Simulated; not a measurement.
Input and output of a relaxation of cell and atoms on a 4-atom cell of CdTe (P6_3mc) from a materials database (a PAW code, PBE). The input holds the cell as the database lists it.

input.yaml:
```yaml
crystal:
  lattice:
    - [4.6332671542, 0.0, 0.0]
    - [-2.3166335771, 4.012527058, 0.0]
    - [0.0, 0.0, 7.60243218]
  atoms:
    - { symbol: Cd, position: [0.33333333, 0.66666667, 0.00036456] }
    - { symbol: Cd, position: [0.66666667, 0.33333333, 0.50036456] }
    - { symbol: Te, position: [0.33333333, 0.66666667, 0.37463544] }
    - { symbol: Te, position: [0.66666667, 0.33333333, 0.87463544] }
kpoints:
  mp_grid: { grid: [6, 6, 4] }
hamiltonian:
  xc: pbe
scf:
  occupations: { method: fermi_dirac, width: 0.02 }
relax:
  f_tol: 0.005
  cell: {}
output:
  write_density: true
  write_potential: true
  elf: true
  volumetric_format: npy
```

Command: `dft run input.yaml --threads 2 --pin off --max-ram 2211MiB --backend cpu --events-out ev --progress --plain --runs-dir out`. Wall time 42 s on 2 threads of Arm Neoverse N1, with other jobs on the host, load about 0.8 per core; peak host memory 0.46 GiB.

The output, standing remarks left out:
```
Functional definition: PBE
Crystal: 4 atoms, lattice volume = 141.338 Å³
Basis set: ecut = 420 eV, 2779 PW (Γ)
Bands: 44, of which v1, the nominal top of the filled ones, is band 36 counted from 1 (35 counted from 0)
Symmetry: 12 space group operations
Space group: P63mc (ITA 186)
k-points: 21 of 144 (time reversal used)
SCF iter   1: HF=-30470.647950 eV  Δρ=1.30e-3  dr2=5.87e-3
preconditioner: auto → Resta (q_TF=auto, 2.438 Å⁻¹)  ε∞=3.8  [insulator: Δε(μ)=0.670 eV  σ=0.020 eV  ℏωp=18.7 eV]
SCF iter   2: HF=-30470.647387 eV  Δρ=7.80e-4  dr2=1.95e-3
SCF iter   3: HF=-30470.647231 eV  Δρ=3.95e-4  dr2=1.60e-4
SCF iter   4: HF=-30470.647204 eV  Δρ=1.16e-4  dr2=3.15e-5
SCF iter   5: HF=-30470.647244 eV  Δρ=4.70e-5  dr2=5.97e-6
SCF iter   6: HF=-30470.647250 eV  Δρ=1.28e-5  dr2=4.13e-7
SCF iter   7: HF=-30470.647251 eV  Δρ=5.55e-6  dr2=5.28e-8
SCF 1 converged in 7 iterations: F = -30470.647251 eV  dr2 = 5.28e-8
relax step 1: F+E_penalty+E_count = -30470.64725108 eV  max|allowed force component| = 8.668e-4 eV/Å  Δτ_max = 0.0000 Å  P = +0.976 GPa  Ω = 141.338 Å³
SCF 2 converged in 6 iterations: F = -30470.654928 eV  dr2 = 3.29e-8
relax step 2: F+E_penalty+E_count = -30470.65492772 eV  max|allowed force component| = 3.044e-3 eV/Å  Δτ_max = 0.0006 Å  P = -0.415 GPa  Ω = 146.896 Å³
SCF 3 converged in 4 iterations: F = -30470.657622 eV  dr2 = 1.23e-7
relax step 3: F+E_penalty+E_count = -30470.65762198 eV  max|allowed force component| = 2.086e-4 eV/Å  Δτ_max = 0.0005 Å  P = -0.021 GPa  Ω = 145.196 Å³
SCF 4 converged in 7 iterations: F = -30470.658430 eV  dr2 = 4.20e-12
relax step 4: F+E_penalty+E_count = -30470.65842969 eV  max|allowed force component| = 2.089e-4 eV/Å  Δτ_max = 0.0000 Å  P = -0.024 GPa  Ω = 145.196 Å³  (SCF on a basis re-selected at this cell)
Free energy (F): -30470.658430 eV
Fermi energy:    6.911206 eV
--- Stress (GPa, compression-positive) ---
       -0.022850       0.000000       0.000000
        0.000000      -0.022850       0.000000
        0.000000       0.000000      -0.025000
  P = ⅓ Tr σ = -0.0236 GPa (-0.236 kbar)
--- Relaxed structure (3 steps of the walk, 3 accepted, 1 SCFs on fresh bases) ---
  F+E_penalty+E_count = -30470.65842969 eV   max|allowed force component| = 2.089e-4 eV/Å
  cell:  # Å, volume = 145.1963 Å³
    - [4.676732, 0.000000, 0.000000]
    - [-2.338366, 4.050169, 0.000000]
    - [0.000000, 0.000000, 7.665491]
  atoms:
    - { symbol: Cd, position: [0.333333, 0.666667, 0.000220] }
    - { symbol: Cd, position: [0.666667, 0.333333, 0.500220] }
    - { symbol: Te, position: [0.333333, 0.666667, 0.374780] }
    - { symbol: Te, position: [0.666667, 0.333333, 0.874780] }
```

Planar averages along the third cell vector, from rho_z.tsv and v_z.tsv (valence density with its augmentation; electrostatic potential energy of an electron, of which only differences have a meaning):
```tsv
z (Å)	ρ (e/Å³)	v_es (eV)
0.00	1.196	2.84
0.28	0.849	4.72
0.71	0.193	7.53
0.99	0.075	9.41
1.28	0.054	10.31
1.70	0.077	10.00
1.99	0.124	8.26
2.27	0.250	6.80
2.56	0.578	7.33
2.98	0.866	6.71
3.26	0.783	3.51
3.55	0.987	1.75
3.97	1.085	3.82
4.26	0.575	5.61
4.54	0.193	7.53
4.97	0.059	10.00
5.25	0.056	10.42
5.54	0.077	10.00
5.82	0.124	8.26
6.25	0.393	6.87
6.53	0.751	7.77
6.81	0.866	6.71
7.24	0.839	2.28
7.52	1.145	2.01
```

In 3 steps the volume changed by +2.7 %; between the first SCF and the last, each on a basis chosen for its cell, the energy fell by 2.8 meV an atom. At the end: space group P6_3mc (No. 186), hexagonal; conventional cell a = 4.677 Å, c = 7.665 Å, 36.30 Å³ an atom. Around Cd lie 4 Te at 2.87 Å; around Te lie 4 Cd at 2.87 Å.

No spin polarisation and no zero-point or thermal motion.
